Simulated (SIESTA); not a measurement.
HgTe:

```
Hg Te
1.0
     4.65544    0.00000    0.00000
    -2.32772    4.03173    0.00000
     0.00000    0.00000   10.42319
Hg Te
3 3
Direct
  0.68386 0.00000 0.33333
  0.00000 0.68386 0.66667
  0.31614 0.31614 0.00000
  0.51443 0.00000 0.83333
  0.00000 0.51443 0.16667
  0.48557 0.48557 0.50000
```

Measurements of this composition are mostly on another form, of space group No. 216.

- Program: SIESTA 5.4.2
- Task: single point
- Functional: PBE
- Potentials or basis: PseudoDojo 0.4 standard (PBE files)
- Basis: DZP (energy shift 0.003 Ry; two zetas on semicore shells)
- Grid cutoff: 800 Ry
- Energy shift: 0.003 Ry
- k mesh: 7 × 7 × 3
- Occupations: fermi-dirac, width 0.05 eV
- Spin: no spin polarisation

On this cell: pressure 0.5 GPa; largest force 0.561 eV/Å; band gap on the k mesh 0.73 eV, indirect (least direct gap 0.89 eV).

The same run follows on a disturbed copy (atoms moved at random, drawn with an rms of 0.05 Å):

```xyz
6
Lattice="4.6554 0.0000 0.0000 -2.3277 4.0317 0.0000 0.0000 0.0000 10.4232" Properties=species:S:1:pos:R:3 pbc="T T T"
Hg    3.1913    0.0121    3.4774
Hg   -1.6614    2.7843    6.9238
Hg    0.6925    1.2790    0.0401
Te    2.3834    0.0032    8.6632
Te   -1.2001    2.1505    1.7385
Te    1.1322    1.9506    5.2018
```

Problem. What changes?

Solution. The energy moves by +2.8 meV/atom; pressure 0.3 GPa; largest force 0.776 eV/Å; band gap on the k mesh 0.75 eV, indirect (least direct gap 0.89 eV).

Forces in eV/Å, atoms in the order of the input:
```
Hg  -0.164  0.221 -0.161
Hg   0.443  0.060  0.409
Hg   0.461 -0.079 -0.429
Te   0.197  0.086  0.130
Te  -0.431  0.251  0.295
Te  -0.502 -0.541 -0.242
```

Stress tensor (GPa, compression positive):
```
 0.40  0.12  0.28
 0.12 -0.35  0.11
 0.28  0.11  0.77
```

Caveats: short orbitals over semicore shells can move pressures by several GPa; the valence orbitals were made in a potential fitted to the semicore shell under them, which widens gaps by tenths of an eV or more; spin-orbit coupling is left out, which moves the levels of the heavy elements; an odd mesh through Γ misses points on the zone boundary, where band edges often lie; the basis of atomic orbitals isn't converged, which shifts pressures, moduli and gaps.

Run times: of two timed runs behind this (PBE single point; inputs of 6 atoms), the shorter needed 63 s of wall time and the longer 64 s, on one thread of Arm Neoverse V2. Launch command: `siesta < HgTe.fdf > HgTe.out 2>&1`. The hosts were shared, so the times are rough.
